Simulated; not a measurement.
**Bands of ZrB**

```
Zr B
1.0
     0.00000    2.32500    2.32500
     2.32500    0.00000    2.32500
     2.32500    2.32500    0.00000
Zr B
1 1
Direct
  0.00000 0.00000 0.00000
  0.50000 0.50000 0.50000
```

Atoms are numbered in the order listed.

The cell comes from COD entry 9008776, which wasn't checked; take it as a given geometry.

Spin polarisation is left out, and whether a magnetic state lies lower isn't shown here.

These are results of DFT, PBE, all-electron LAPW, scalar-relativistic, not measurements.

Sampling and basis: a Γ-centred 14×14×14 k mesh, Fermi–Dirac smearing of 0.05 eV, basis error target 0.25 meV/atom, no spin polarisation.

Points in fractions of the reciprocal vectors of this cell: Γ (0, 0, 0), X (0.5, 0, 0.5), U (0.625, 0.25, 0.625), K (0.375, 0.375, 0.75), L (0.5, 0.5, 0.5), W (0.5, 0.25, 0.75). The path joins them by straight lines in the order Γ–X–U–K–Γ–L–W–X; legs that retrace an earlier one aren't tabulated. Energies are in eV from the Fermi level.

Metal or insulator at this level of theory?

No gap opens: metallic or semimetallic.

Tabulate bands 14 to 20, counted from the lowest band of the run, along the path.


```json
{"k (1/Å)": "0.00", "point": "Γ", "band 14": "-24.50", "band 15": "-8.31", "band 16": "1.94", "band 17": "1.94", "band 18": "1.94", "band 19": "3.72", "band 20": "3.72"}
{"k (1/Å)": "0.34", "point": "", "band 14": "-24.55", "band 15": "-7.76", "band 16": "0.43", "band 17": "1.29", "band 18": "1.58", "band 19": "1.58", "band 20": "3.93"}
{"k (1/Å)": "0.68", "point": "", "band 14": "-24.66", "band 15": "-6.60", "band 16": "-1.63", "band 17": "0.11", "band 18": "1.56", "band 19": "1.56", "band 20": "4.51"}
{"k (1/Å)": "1.01", "point": "", "band 14": "-24.78", "band 15": "-6.29", "band 16": "-1.26", "band 17": "-0.79", "band 18": "2.12", "band 19": "2.12", "band 20": "5.18"}
{"k (1/Å)": "1.35", "point": "X", "band 14": "-24.83", "band 15": "-6.48", "band 16": "-1.11", "band 17": "-0.28", "band 18": "2.56", "band 19": "2.56", "band 20": "5.49"}
{"k (1/Å)": "1.47", "point": "", "band 14": "-24.82", "band 15": "-6.42", "band 16": "-1.12", "band 17": "-0.32", "band 18": "2.25", "band 19": "2.55", "band 20": "5.90"}
{"k (1/Å)": "1.59", "point": "", "band 14": "-24.81", "band 15": "-6.25", "band 16": "-1.19", "band 17": "-0.42", "band 18": "1.60", "band 19": "2.59", "band 20": "6.72"}
{"k (1/Å)": "1.71", "point": "", "band 14": "-24.78", "band 15": "-5.99", "band 16": "-1.38", "band 17": "-0.55", "band 18": "0.91", "band 19": "2.78", "band 20": "6.44"}
{"k (1/Å)": "1.83", "point": "U", "band 14": "-24.75", "band 15": "-5.65", "band 16": "-1.73", "band 17": "-0.70", "band 18": "0.29", "band 19": "3.23", "band 20": "6.07"}
{"k (1/Å)": "2.04", "point": "", "band 14": "-24.75", "band 15": "-5.42", "band 16": "-1.88", "band 17": "-0.82", "band 18": "-0.21", "band 19": "3.97", "band 20": "5.75"}
{"k (1/Å)": "2.24", "point": "", "band 14": "-24.77", "band 15": "-5.28", "band 16": "-1.95", "band 17": "-0.92", "band 18": "-0.46", "band 19": "4.92", "band 20": "5.13"}
{"k (1/Å)": "2.45", "point": "", "band 14": "-24.75", "band 15": "-5.42", "band 16": "-1.88", "band 17": "-0.82", "band 18": "-0.21", "band 19": "3.97", "band 20": "5.75"}
{"k (1/Å)": "2.66", "point": "K", "band 14": "-24.75", "band 15": "-5.65", "band 16": "-1.73", "band 17": "-0.70", "band 18": "0.29", "band 19": "3.23", "band 20": "6.07"}
{"k (1/Å)": "3.01", "point": "", "band 14": "-24.63", "band 15": "-4.82", "band 16": "-2.86", "band 17": "-0.94", "band 18": "-0.83", "band 19": "4.65", "band 20": "5.69"}
{"k (1/Å)": "3.37", "point": "", "band 14": "-24.54", "band 15": "-6.16", "band 16": "-1.53", "band 17": "-0.62", "band 18": "-0.49", "band 19": "3.25", "band 20": "5.37"}
{"k (1/Å)": "3.73", "point": "", "band 14": "-24.50", "band 15": "-7.69", "band 16": "0.71", "band 17": "0.78", "band 18": "0.95", "band 19": "2.28", "band 20": "3.44"}
{"k (1/Å)": "4.09", "point": "Γ", "band 14": "-24.50", "band 15": "-8.31", "band 16": "1.94", "band 17": "1.94", "band 18": "1.94", "band 19": "3.72", "band 20": "3.72"}
{"k (1/Å)": "4.38", "point": "", "band 14": "-24.51", "band 15": "-7.89", "band 16": "0.85", "band 17": "1.35", "band 18": "1.35", "band 19": "2.65", "band 20": "2.65"}
{"k (1/Å)": "4.67", "point": "", "band 14": "-24.54", "band 15": "-6.79", "band 16": "-0.86", "band 17": "-0.12", "band 18": "-0.12", "band 19": "3.60", "band 20": "3.60"}
{"k (1/Å)": "4.97", "point": "", "band 14": "-24.58", "band 15": "-5.37", "band 16": "-2.42", "band 17": "-1.07", "band 18": "-1.07", "band 19": "4.99", "band 20": "4.99"}
{"k (1/Å)": "5.26", "point": "L", "band 14": "-24.59", "band 15": "-4.17", "band 16": "-3.59", "band 17": "-1.40", "band 18": "-1.40", "band 19": "5.79", "band 20": "5.79"}
{"k (1/Å)": "5.50", "point": "", "band 14": "-24.61", "band 15": "-4.01", "band 16": "-3.85", "band 17": "-1.21", "band 18": "-1.16", "band 19": "5.39", "band 20": "5.68"}
{"k (1/Å)": "5.74", "point": "", "band 14": "-24.68", "band 15": "-4.73", "band 16": "-3.01", "band 17": "-0.93", "band 18": "-0.74", "band 19": "5.07", "band 20": "5.19"}
{"k (1/Å)": "5.98", "point": "", "band 14": "-24.77", "band 15": "-5.28", "band 16": "-1.95", "band 17": "-0.92", "band 18": "-0.46", "band 19": "4.92", "band 20": "5.13"}
{"k (1/Å)": "6.22", "point": "W", "band 14": "-24.84", "band 15": "-5.48", "band 16": "-0.95", "band 17": "-0.95", "band 18": "-0.95", "band 19": "5.22", "band 20": "5.22"}
{"k (1/Å)": "6.38", "point": "", "band 14": "-24.84", "band 15": "-5.67", "band 16": "-1.09", "band 17": "-0.75", "band 18": "-0.53", "band 19": "4.26", "band 20": "6.07"}
{"k (1/Å)": "6.55", "point": "", "band 14": "-24.83", "band 15": "-6.06", "band 16": "-1.13", "band 17": "-0.53", "band 18": "0.53", "band 19": "3.39", "band 20": "6.64"}
{"k (1/Å)": "6.72", "point": "", "band 14": "-24.83", "band 15": "-6.37", "band 16": "-1.12", "band 17": "-0.35", "band 18": "1.81", "band 19": "2.78", "band 20": "6.19"}
{"k (1/Å)": "6.89", "point": "X", "band 14": "-24.83", "band 15": "-6.48", "band 16": "-1.11", "band 17": "-0.28", "band 18": "2.56", "band 19": "2.56", "band 20": "5.49"}
```

Time and hardware: the run behind this (2 atoms in its input) took 20 s (wall time) on one thread (processor not recorded). The program was a development build.
